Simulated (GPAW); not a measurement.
## TbSb in GPAW: convergence with convergence criteria

The system is TbSb.

```
Tb Sb
1.0
     0.00000    3.08500    3.08500
     3.08500    0.00000    3.08500
     3.08500    3.08500    0.00000
Tb Sb
1 1
Direct
  0.50000 0.50000 0.50000
  0.00000 0.00000 0.00000
```

* Program: GPAW 26.7.0
* Task: convergence study
* Functional: PBE
* Potentials or basis: GPAW PAW data sets (gpaw-data 1.2.1)
* Cutoff: 800 eV
* Basis: pw
* k mesh: 5 × 5 × 5
* Occupations: fermi-dirac, width 0.05 eV
* Spin: collinear spin, ferromagnetic start
* Starting moments: [6.0, 0.0] μB

These are the settings of the first run; the series varies convergence criteria, with any setting tied to it.

Hardware: 1 thread of Arm Neoverse V1 (shared host).

```
                        convergence criteria  energy less the tightest run, at zero smearing (meV/atom)  pressure (GPa)  SCF cycles  CPU time (s)  peak memory (GiB)
density=0.001 energy=0.01 eigenstates=0.0001                                                       0.03            2.40          13            66               0.26
                                     default                                                       0.01            2.35          15            80               0.25
                  density=1e-05 energy=1e-05                                                       0.00            2.35          18            89               0.26
                 density=1e-05 forces=0.0001                                                       0.00            2.35          19            92               0.25
density=1e-06 energy=1e-06 eigenstates=1e-10                                                       0.00            2.35          20            99               0.25
```

Against the tightest run, the energy stays within 1 meV/atom from density=0.001 energy=0.01 eigenstates=0.0001 on; the pressure stays within 0.1 GPa from density=0.001 energy=0.01 eigenstates=0.0001 on. The tightest run that finished is the yardstick and may itself not be fully converged.

Caveat, for the tightest run too: the k mesh is coarse; one-centre terms of the f shell are cut off; the magnetic or orbital state may not be the lowest. The state reached can hang on the start; a lower one may exist.
